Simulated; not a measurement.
CdAu: the effect of functional

Crystal: CdAu.

```
CELL_PARAMETERS angstrom
3.32000 0.00000 0.00000
0.00000 3.32000 0.00000
0.00000 0.00000 3.32000
ATOMIC_POSITIONS crystal
Au 0.00000 0.00000 0.00000
Cd 0.50000 0.50000 0.50000
```

Alike in all runs:

* Program: an electronic-structure code
* Task: band structure
* Potentials or basis: built-in PAW
* k mesh: 5 × 5 × 5
* Occupations: fermi-dirac, width 0.05 eV
* Spin: no spin polarisation

```csv
functional,cutoff,pressure (GPa)
LDA,420 eV (not typed: the program's choice for these potentials),-4.1
PBEsol,420 eV (not typed: the program's choice for these potentials),?
r2SCAN,500 eV (not typed: the program's choice for these potentials),3.6
```

What does the run with functional PBEsol give?

Pressure 0.0 GPa.

Caveats: all runs use coarse meshes; the PAW data sets come from PBE, with cores solved anew for the run's functional, which leaves a small shift of forces and pressure.

Wall-clock times with 2 atoms in the input: PBEsol band structure, 0.83 s; LDA band structure, 1.3 s; r2SCAN band structure, 1.8 s. They ran on 2 threads of Intel Xeon 6975P-C (Granite Rapids). This isn't a like-for-like benchmark. The hosts were shared, and the program was a development build.
